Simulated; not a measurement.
# MgTe: the effect of functional

The system is MgTe.

```xyz
2
Lattice="0.0000 3.1883 3.1883 3.1883 0.0000 3.1883 3.1883 3.1883 0.0000" Properties=species:S:1:pos:R:3 pbc="T T T"
Te    1.5942    1.5942    1.5942
Mg    0.0000    0.0000    0.0000
```

The cell comes from a database or a generator and needn't be the stable form of this composition.

The cell isn't the ideal one: volume scaled by 0.96.

Alike in all runs:

| Quantity | Value |
| --- | --- |
| Program | unnamed code |
| Task | single point |
| Potentials or basis | all-electron LAPW, scalar-relativistic |
| Basis error allowed | 0.001 eV/atom |
| k mesh | 7 × 7 × 7 |
| Occupations | fermi-dirac, width 0.05 eV |
| Spin | no spin polarisation |

```csv
functional,cutoff,gap on the mesh (eV),pressure (GPa)
LDA,207 eV (chosen from the basis error),2.37,-0.1
PBEsol,206 eV (chosen from the basis error),2.48,1.1
r2SCAN,206 eV (chosen from the basis error),?,?
```

**Question.** What does the run with functional r2SCAN give?

**Answer.** gap on the mesh 3.30 eV; pressure 1.7 GPa.

Caveats: spin-orbit coupling is left out, which moves the levels of the heavy elements; an odd mesh through Γ misses points on the zone boundary, where band edges often lie.

Runs at the PBE level aren't shown here.

Wall times with 2 atoms in the input: PBEsol single point, 16 s; LDA single point, 17 s; r2SCAN single point, 20 s. They ran on one thread of Intel Xeon at 2.5 GHz (Skylake/Cascade Lake). The times give a sense of scale, and aren't a controlled comparison. The hosts were shared with other jobs. The program was a development build.
